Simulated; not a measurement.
**HfC: LAPW beside PAW**

The same cell of HfC is computed with full-potential LAPW, frozen-core PAW and datasets made for this crystal, to set the results side by side.

Computed with an electronic-structure code (DFT PBE, scalar-relativistic, unless a step's input says otherwise).

**Experimental background.**

Hafnium carbide has the rock-salt structure ($Fm\bar{3}m$), with carbon in the octahedral holes of a face-centred cubic hafnium lattice and strong Hf–C bonds of mixed covalent, ionic and metallic character. The phase tolerates many carbon vacancies and its properties shift with carbon content, so the compiled values below are not fine tests of a calculation on stoichiometric HfC.

Reference works give the cubic cell edge as $4.638$ Å [7] and $4.64$ Å [9]; a third prints $4.641$ under the unit kX [8], though the number fits ångströms. At room temperature, zero-point motion and thermal expansion together enlarge the cell by roughly 0.1–0.2% over a static lattice, which is more than these values differ among themselves. The compiled X-ray density is $12.67$ g/cm³ [12], and a handbook gives $12.7$ g/cm³ [11]. An older handbook figure of $12.2$ g/cm³ [10] is too low for the ideal crystal with this cell.

The stiffness of the Hf–C network shows in the elastic modulus, measured by nanoindentation on a hot-pressed polycrystal at room temperature as $428 \pm 32$ GPa [1]. Compiled moduli are $433$ GPa [3] and $464$ GPa [2], the latter for hard-coating material, with a Poisson ratio of $0.18$ [2]. The first lies within the measured uncertainty and the second just above it.

Compiled mean linear expansion coefficients are $6.59 \times 10^{-6}$ K⁻¹ over 0–1200 °C [13] and $6.6 \times 10^{-6}$ K⁻¹ over 20–1500 °C [14]. An older value of $5.60 \times 10^{-6}$ K⁻¹ over 20–1000 °C [9] is low beside later measurements.

For the enthalpy of formation from the elements, compilations give $-230.1$ kJ/mol [4], $-251.04$ kJ/mol at 298 K [6] and $-60.1$ kcal/mol at 298.15 K [5]. The last two nearly coincide once converted, but both may be too negative.

In X-ray photoemission from an oxygen-deficient hafnium oxide film annealed in vacuum, a C 1s component at $282$ eV is attributed to Hf–C bonds, supported by new Hf 4f doublets [15]. It belongs to a carbide surface layer, not to bulk HfC.

Sources

[1] "High-entropy high-hardness metal carbides discovered by entropy descriptors" (2018, arXiv:1811.07730)
[2] a printed reference work, on hard coating materials and their mechanical thermal properties
[3] a printed reference work, on properties of hard compounds for cemented carbide tools
[4] a printed reference work, on thermochemical data of elements and inorganic compounds
[5] a printed reference work, on standard thermochemical properties of inorganic compounds
[6] a printed reference work, on heats of formation of ceramic compounds
[7] a printed reference work, on crystal data of ultrahigh-temperature ceramics and nitrides
[8] a printed reference work, on carbide, nitride and boride phases in superalloys
[9] a printed reference work, on properties of boride, silicide and carbide ceramics
[10] a printed reference work, on composition and properties of non-oxide ceramics
[11] a printed reference work, on thermal and electrical properties of inorganic compounds
[12] a printed reference work, on densities of metal borides and carbides
[13] a printed reference work, on physical properties of refractory transition metal compounds
[14] a printed reference work, on ultra-high temperature boride and carbide ceramics properties
[15] "Hafnium carbide formation in oxygen deficient hafnium oxide thin films" (2016, arXiv:1606.08227)

The runs below aren't set against these values.

## 1. The structure to begin with

The structure is cubic, space group Fm-3m (No. 225). The conventional cell has a = 4.650 Å, b = 4.650 Å, c = 4.650 Å, α = 90.00°, β = 90.00°, γ = 90.00°. Hf (site symmetry m-3m) has 6 C at 2.33 Å as nearest neighbours. C (site symmetry m-3m) is surrounded by 6 Hf at 2.33 Å.

As a file:

```xyz
2
Lattice="0.0000 2.3250 2.3250 2.3250 0.0000 2.3250 2.3250 2.3250 0.0000" Properties=species:S:1:pos:R:3 pbc="T T T"
Hf    2.3250    2.3250    2.3250
C     0.0000    0.0000    0.0000
```

The cell is a deposited one (Crystallography Open Database entry 1539502); the temperature and pressure of the measurement aren't taken into account, and nothing was relaxed.

Atoms are numbered in the order of the input: Hf1, C2.

## 2. Full-potential LAPW

Input file input.yaml:

```yaml
crystal:
  lattice:
    - [0.0, 2.325, 2.325]
    - [2.325, 0.0, 2.325]
    - [2.325, 2.325, 0.0]
  atoms:
    - { symbol: Hf, position: [0.5, 0.5, 0.5] }
    - { symbol: C, position: [0.0, 0.0, 0.0] }
kpoints:
  mp_grid: { grid: [15, 15, 15] }
  band_path:
    path:
      - [0.0, 0.0, 0.0]
      - [0.5, 0.0, 0.5]
      - [0.625, 0.25, 0.625]
      - [0.375, 0.375, 0.75]
      - [0.0, 0.0, 0.0]
      - [0.5, 0.5, 0.5]
      - [0.5, 0.25, 0.75]
      - [0.5, 0.0, 0.5]
    npoints: 8
scf:
  occupations: { method: fermi_dirac, width: 0.05 }
hamiltonian:
  xc: pbe
  pseudopotentials: { kind: all_electron, lapw: { basis_error: 0.001 } }
output:
  forces: true
  stress: true
  eigenvalues: true
  populations: true
  dos: { projected: true, de: 0.2, e_range: [-14, 8] }
```

Command:

```
$ dft run input.yaml --threads 1 --pin off --max-ram 2048MiB --backend cpu --events-out ev --progress --plain --runs-dir out
```

Log:

```text
Hf: projections on atomic orbitals take those of the free atom 1s2 2s2 2p6 3s2 3p6 3d10 4s2 4p6 4d10 4f14 5s2 5p6 5d2 6s2, of charge +0.00 (hamiltonian.pseudopotentials.projection_atoms)
C: projections on atomic orbitals take those of the free atom 1s2 2s2 2p2, of charge +0.00 (hamiltonian.pseudopotentials.projection_atoms)
LAPW: plane waves up to 8.912 Å⁻¹, error target 1.0e-3 eV per atom; small_component_spin mean_spin; C in spheres of 0.956 Å, 6 of its electrons in bands, Dirac shells []; Hf in spheres of 1.369 Å, 42 of its electrons in bands, Dirac shells []
Engine: dft
Pseudopotentials: kind: all_electron
Pseudopotential: Hf, LAPW, valence charge 42, Koelling and Harmon's equation, gaussian nucleus
Pseudopotential: C, LAPW, valence charge 6, Koelling and Harmon's equation, gaussian nucleus
Functional definition: PBE
  parameter kappa = 0.804
  parameter beta = 0.06672455060314922
  exchange = pbe_x(kappa = kappa, mu = beta*pi^2/3)
  correlation = pbe_c(beta = beta)
Crystal: 2 atoms, lattice volume = 25.136 Å³
Basis set: ecut = 302.6295582493345 eV, 307 PW (Γ), exchange–correlation at level 2
Bands: 29, of which v1, the nominal top of the filled ones, is band 24 counted from 1 (23 counted from 0)
Symmetry: 48 space group operations
Space group: Fm-3m (ITA 225), of the structure as read, at distance tolerance 2.9e-5 Å
k-points: 120 of 3375
Non-local potential: Hf, projectors of the file, none
Non-local potential: C, projectors of the file, none
Initial density: superposition of atomic densities (chi_scale 0.1, normalization cell, long waves kept (reshape's long-wave potential 0.00 eV rms))
Initial wavefunctions: plane waves of lowest kinetic energy (no species holds an atomic orbital)
Functional: x = pbe(κ = 0.804, μ = 0.2195149727645171), c = pbe(β = 0.06672455060314922)
iter 1 solved again at ethr=1.24e-2 eV; its pass at ethr=1.00e-1 eV (dr2=5.93e0 eV) is discarded
SCF iter   1: F=—  HF=-411290.936702 eV  |F-HF|=—  |Δ(HF+E_count)|=         —  Δρ=1.29e-1  dr2=5.93e0  ethr=1.24e-2  ⟨swp⟩=2.0  Hψ=20774  notcnv=0
preconditioner: auto → Kerker (q_TF=auto, 3.039 Å⁻¹)  [metal: Δε(μ)=0.077 eV  Ē_g=18.104 eV  σ=0.050 eV  W_gap=0.32  n_scr=14 (ndim 8)  ℏωp=39.2 eV  f_vac=0.000  D(μ)=0.08/eV (n_scr^D=0)]
iter 2 solved again at ethr=5.67e-4 eV; its pass at ethr=1.24e-2 eV (dr2=2.72e-1 eV) is discarded
SCF iter   2: F=—  HF=-411288.976078 eV  |F-HF|=—  |Δ(HF+E_count)|=    1.96e0  Δρ=2.97e-2  dr2=2.72e-1  ethr=5.67e-4  ⟨swp⟩=2.0  Hψ=17696  notcnv=0
SCF iter   3: F=—  HF=-411288.975327 eV  |F-HF|=—  |Δ(HF+E_count)|=         —  Δρ=2.83e-2  dr2=2.94e-1  ethr=5.67e-4  ⟨swp⟩=2.0  Hψ=10867  notcnv=0
the basis was enlarged: its passes take 332.7 KiB over the memory plan, 1 of 1 planned eigensolver slots
SCF iter   4: F=—  HF=-411288.992744 eV  |F-HF|=—  |Δ(HF+E_count)|=   1.74e-2  Δρ=1.66e-2  dr2=1.04e-1  ethr=5.67e-4  ⟨swp⟩=2.0  Hψ=9756  notcnv=0
SCF iter   5: F=—  HF=-411288.945727 eV  |F-HF|=—  |Δ(HF+E_count)|=   4.70e-2  Δρ=3.91e-3  dr2=4.87e-3  ethr=2.16e-4  ⟨swp⟩=2.4  Hψ=10379  notcnv=0
SCF iter   6: F=—  HF=-411288.944835 eV  |F-HF|=—  |Δ(HF+E_count)|=   8.92e-4  Δρ=1.28e-3  dr2=6.10e-4  ethr=1.01e-5  ⟨swp⟩=2.0  Hψ=10423  notcnv=0
SCF iter   7: F=—  HF=-411288.944772 eV  |F-HF|=—  |Δ(HF+E_count)|=   6.33e-5  Δρ=4.87e-4  dr2=7.79e-5  ethr=1.27e-6  ⟨swp⟩=2.0  Hψ=10425  notcnv=0
SCF iter   8: F=—  HF=-411288.944776 eV  |F-HF|=—  |Δ(HF+E_count)|=   3.76e-6  Δρ=1.61e-4  dr2=8.47e-6  ethr=1.62e-7  ⟨swp⟩=2.0  Hψ=10425  notcnv=0
SCF iter   9: F=—  HF=-411288.944773 eV  |F-HF|=—  |Δ(HF+E_count)|=   2.97e-6  Δρ=5.08e-5  dr2=7.40e-7  ethr=1.76e-8  ⟨swp⟩=2.4  Hψ=10572  notcnv=0
SCF iter  10: F=-411288.944773 eV  HF=-411288.944773 eV  |F-HF|=2.19e-8  |Δ(HF+E_count)|=   2.00e-8  Δρ=1.30e-5  dr2=4.29e-8  ethr=1.54e-9  ⟨swp⟩=2.4  Hψ=10572  notcnv=0
SCF 1 converged in 10 iterations: F = -411288.944773 eV  dr2 = 4.29e-8
NSCF: frozen V_eff on 57 k-points
SCF converged after 10 iterations
Free energy (F): -411288.944773 eV
Harris-Foulkes:  -411288.944773 eV  (|F-HF|=2.19e-8)
Internal energy: -411288.941592 eV  (E = F + TS)
E sigma→0 (E₀):  -411288.943182 eV
Entropy (-TS):   -0.003181 eV (-1.590 meV/atom)
Fermi energy:    20.460620 eV
--- Per-component energies (eV) ---
  E_band       = -4279.392300
  E_kinetic    = 457513.859137
  E_xc         = -8563.360258
  E_electrostatic = -860239.440471  (all electrons and nuclei)
  E_smearing   = -0.003181  (= −TS)
  E_closure    = 0.000000  (closes the sum)
  E_atoms      = -411270.553854  (free atoms, spherical and without spin; not in F)
  Σ components = -411288.944773   (vs F -411288.944773, Δ=0.00e0)
  Basis errors (estimates in eV, not in F): energy 3.6e-4 per atom: plane waves 3.2e-4 (1.8e-4 summed), levels above the bands 2.1e-62, relativity 4.4e-8, radial functions 4.3e-5, core shells 1.1e-7; eigenvalues (radial functions only) 3.8e-6; not estimated: angular momenta, meshes, grids; target (lapw.basis_error) 1.0e-3; muffin-tin radii C 0.956 Å, Hf 1.369 Å
--- Forces (eV/Å), atoms counted from 1 ---
  atom   1  Hf     0.00000000    -0.00000000    -0.00000000
  atom   2  C     -0.00000000     0.00000000     0.00000000
  max |Σ_I F_I| component: 5.09e-31 eV/Å
--- Stress (GPa, compression-positive) ---
        0.254198      -0.000000       0.000000
       -0.000000       0.254198       0.000000
        0.000000       0.000000       0.254198
  P = ⅓ Tr σ = 0.2542 GPa (2.542 kbar)
--- Band table (eV; the first three rows and the last of 120) ---
  k-point 0: bands = ["-352.1780", "-352.1780", "-352.1780", "-244.0607", "-180.0502", "-180.0502", "-180.0502", "-180.0325", "-180.0325", "-40.6488", "-9.1012", "-9.1012", "-9.1012", "8.1504", "9.3849", "9.3937", "9.3937", "9.3937", "9.4743", "9.4743", "9.4743", "21.5278", "21.5278", "21.5278", "21.8413", "21.8413", "21.8413", "23.8409", "23.8409"]
  k-point 1: bands = ["-352.1780", "-352.1780", "-352.1780", "-244.0607", "-180.0502", "-180.0502", "-180.0502", "-180.0325", "-180.0325", "-40.6470", "-9.1324", "-9.1042", "-9.1042", "8.2589", "9.3866", "9.3963", "9.3963", "9.3963", "9.4718", "9.4718", "9.4744", "20.6895", "20.9462", "20.9462", "22.0892", "22.0892", "22.3998", "24.4035", "24.4035"]
  k-point 2: bands = ["-352.1780", "-352.1780", "-352.1780", "-244.0607", "-180.0502", "-180.0502", "-180.0502", "-180.0325", "-180.0325", "-40.6421", "-9.2197", "-9.1127", "-9.1127", "8.5683", "9.3912", "9.4037", "9.4037", "9.4103", "9.4650", "9.4650", "9.4746", "19.5472", "20.0789", "20.0789", "22.4619", "22.4619", "22.8384", "25.5722", "25.5722"]
  k-point 119: bands = ["-352.1780", "-352.1780", "-352.1780", "-244.0607", "-180.0502", "-180.0502", "-180.0502", "-180.0325", "-180.0325", "-40.5952", "-9.5320", "-9.5062", "-9.3356", "9.3721", "9.4155", "9.4228", "9.4255", "9.4421", "9.4499", "9.4509", "10.8793", "17.2669", "17.7341", "17.9499", "23.7815", "24.4794", "27.1704", "27.6585", "28.7448"]
--- Löwdin populations: 2 sites ---
  site symbol       q [e]
     0     Hf     71.2507
     1      C      6.7141
  spilling = 0.000451 (of n_electrons = 78.000000)
```

Wall time 17 s (1 thread, shared host).

Read from it: pressure 0.25 GPa; no gap.

At the corners of the path (eV, zero at the Fermi level):

```
point  band 21  band 22  band 23  band 24  band 25  band 26  band 27
    Γ   -10.99     1.07     1.07     1.07     1.38     1.38     1.38
    X   -10.43    -2.60    -1.78    -0.06    -0.06     5.30     6.73
    U    -9.69    -3.50    -2.74    -1.63     1.60     5.78     6.16
    K    -9.69    -3.50    -2.74    -1.63     1.60     5.78     6.16
    Γ   -10.99     1.07     1.07     1.07     1.38     1.38     1.38
    L    -8.43    -6.14    -3.00    -3.00     5.30     5.30     5.76
    W    -9.59    -2.97    -2.71    -2.71     3.68     3.68     6.74
    X   -10.43    -2.60    -1.78    -0.06    -0.06     5.30     6.73
```

States per cell in windows of 1 eV (zero at the Fermi level; grid of 0.20 eV, so sharp peaks spill over the borders):

```
from  to  total  Hf 5d  C 2p  C 2s
 -10  -9   1.25   0.34  0.02  0.68
  -9  -8   0.22   0.03  0.00  0.15
  -8  -7   0.00   0.00  0.00  0.00
  -7  -6   0.00   0.00  0.00  0.00
  -6  -5   0.21   0.08  0.09  0.01
  -5  -4   0.75   0.26  0.37  0.03
  -4  -3   0.73   0.22  0.41  0.02
  -3  -2   2.66   1.09  1.46  0.03
  -2  -1   1.16   0.51  0.62  0.01
  -1   0   0.44   0.14  0.29  0.00
   0   1   0.29   0.12  0.15  0.00
   1   2   0.48   0.32  0.14  0.01
   2   3   0.65   0.46  0.15  0.01
   3   4   0.85   0.62  0.16  0.02
   4   5   1.17   0.92  0.18  0.02
```

## 3. Frozen-core PAW

Edit input.yaml of step 2 so:

```diff
@@ -25,3 +25,3 @@
   xc: pbe
-  pseudopotentials: { kind: all_electron, lapw: { basis_error: 0.001 } }
+  pseudopotentials: { kind: paw }
 output:
@@ -30,3 +30,5 @@
   eigenvalues: true
+  efg: { contact_densities: true }
   populations: true
+  bader: true
   dos: { projected: true, de: 0.2, e_range: [-14, 8] }
```

Command:

```
$ dft run input.yaml --threads 1 --pin off --max-ram 2048MiB --backend cpu --events-out ev --progress --plain --runs-dir out
```

Log (excerpt; [...] marks lines left out):

```text
Hf: output.efg is read without spin–orbit coupling, which moves field gradients at and beside such atoms by some per cent and up to a factor of two; PAW files take it under magnetization.noncollinear and magnetization.spin_orbit
[...]
Pseudopotentials: kind: paw
Pseudopotential: Hf, paw, valence charge 26, recommended cutoff 420 eV (normal)
Pseudopotential: C, paw, valence charge 4, recommended cutoff 420 eV (normal)
[... 1 set-up line as earlier in the session ...]
[...]
Crystal: 2 atoms, lattice volume = 25.136 Å³
Basis set: ecut = 420 eV, 531 PW (Γ), exchange–correlation on 48×48×48 points (8 copies of the dense FFT grid, shifted against one another)
Bands: 19, of which v1, the nominal top of the filled ones, is band 15 counted from 1 (14 counted from 0)
[... 2 set-up lines as earlier in the session ...]
k-points: 120 of 3375
[...]
--- PAW observables at the nuclei: V_zz in 10²¹ V/m², potentials from the cell's mean, atoms counted from 1 ---
  atom   1  Hf V_zz =    +0.000000   η = 0.0000   by run symmetry: forbidden
            electrostatic potential = -14184.630993 V   contact ρ = 7528570.718384 e/Å³
  atom   2  C  V_zz =    -0.000000   η = 0.0000   by run symmetry: forbidden
            electrostatic potential = -427.567451 V   contact ρ = 869.112588 e/Å³
--- Band table (eV; the first three rows and the last of 120) ---
  k-point 0: bands = ["-40.9997", "-9.4545", "-9.4545", "-9.4545", "7.7977", "9.0373", "9.0458", "9.0458", "9.0458", "9.1266", "9.1266", "9.1266", "21.1704", "21.1704", "21.1704", "21.4907", "21.4907", "21.4907", "23.4907"]
[...]
--- Löwdin populations: 2 sites ---
  site symbol       q [e]
     0     Hf     25.2382
     1      C      4.7225
  spilling = 0.001309 (of n_electrons = 30.000000)
--- Bader charges: 2 sites ---
  site symbol  charge [e]  shift [e]
     0     Hf      1.9617     0.0001
     1      C     -1.9617     0.0001
  estimated error of the sums over rays = 8.0e-4 e
```

It took 9.8 s on 1 thread, shared host.

In short: pressure 0.20 GPa; no gap.

```
atom  Bader charge (e)  basin volume (Å³)
 Hf1             +1.96              11.48
  C2             -1.96              13.65
```

## 4. Datasets made for this crystal

Edit input.yaml of step 3 so:

```diff
@@ -25,3 +25,3 @@
   xc: pbe
-  pseudopotentials: { kind: paw }
+  pseudopotentials: { kind: all_electron, datasets: crystal }
 output:
@@ -31,4 +31 @@
   efg: { contact_densities: true }
-  populations: true
-  bader: true
-  dos: { projected: true, de: 0.2, e_range: [-14, 8] }
```

Command:

```
$ dft run input.yaml --threads 1 --pin off --max-ram 2048MiB --backend cpu --events-out ev --progress --plain --runs-dir out
```

Log (excerpt; [...] marks lines left out):

```text
[...]
Hf: output.efg is read without spin–orbit coupling, which moves field gradients at and beside such atoms by some per cent and up to a factor of two; PAW files take it under magnetization.noncollinear and magnetization.spin_orbit
[...]
[... 1 set-up line as earlier in the session ...]
Pseudopotential: Hf, paw, valence charge 26, recommended cutoff 400 eV (normal), Koelling and Harmon's equation, gaussian nucleus
Pseudopotential: C, paw, valence charge 4, recommended cutoff 400 eV (normal), Koelling and Harmon's equation, gaussian nucleus
[... 1 set-up line as earlier in the session ...]
[...]
Crystal: 2 atoms, lattice volume = 25.136 Å³
Basis set: ecut = 400 eV, 459 PW (Γ), exchange–correlation on 48×48×48 points (8 copies of the dense FFT grid, shifted against one another)
Bands: 19, of which v1, the nominal top of the filled ones, is band 15 counted from 1 (14 counted from 0)
[... 1 set-up line as earlier in the session ...]
[...]
  atom   1  Hf     0.00000000     0.00000000    -0.00000000
  atom   2  C     -0.00000000     0.00000000    -0.00000000
[...]
--- Stress (GPa, compression-positive) ---
        0.251929      -0.000000       0.000000
        0.000000       0.251929      -0.000000
       -0.000000      -0.000000       0.251929
  P = ⅓ Tr σ = 0.2519 GPa (2.519 kbar)
--- PAW observables at the nuclei: V_zz in 10²¹ V/m², potentials from the cell's mean, atoms counted from 1 ---
  atom   1  Hf V_zz =    -0.000000   η = 0.0000   by run symmetry: forbidden
            electrostatic potential = -14184.607307 V   contact ρ = 7525165.975635 e/Å³
  atom   2  C  V_zz =    +0.000000   η = 0.0000   by run symmetry: forbidden
            electrostatic potential = -427.601116 V   contact ρ = 869.262829 e/Å³
--- Band table (eV; the first three rows and the last of 120) ---
  k-point 0: bands = ["-40.6488", "-9.1012", "-9.1012", "-9.1012", "8.1503", "9.3853", "9.3936", "9.3936", "9.3936", "9.4743", "9.4743", "9.4743", "21.5277", "21.5277", "21.5277", "21.8413", "21.8413"]
[...]
```

It took 13 s on 1 thread, shared host.

In short: pressure 0.25 GPa; no gap.

```
atom  contact density (e/Å³)
 Hf1                 7525166
  C2                869.2628
```

## 5. Comparison

```
          method  pressure (GPa)  SCF cycles, all passes
            LAPW            0.25                      10
             PAW            0.20                       6
crystal datasets            0.25                      10
```

## 6. Results

| quantity | value |
| --- | --- |
| pressure | LAPW 0.25, PAW 0.20, crystal datasets 0.25 GPa |
| gap (LAPW) | none |
| Bader charges (PAW) | Hf1 +1.96, C2 -1.96 e |

The pressure is within half a GPa of zero, so the volume is close to equilibrium at this level. There is no gap at this level; the crystal is a metal here. Within 0.3 eV of the Fermi level the largest projected share is C 2p (65 %). The projection holds only the free atom's occupied shells (Hf 6s, Hf 5p, Hf 5d, C 2s, C 2p in this range). In pressure, PAW differs from LAPW by -0.05 GPa. LAPW took about 1.7 times as long as PAW (17 s against 9.8 s, on a shared host and with the outputs that each input asks for). Spin-orbit coupling is left out, though the cell holds Hf; in elements this heavy it can shift bands and gaps by tenths of an eV.
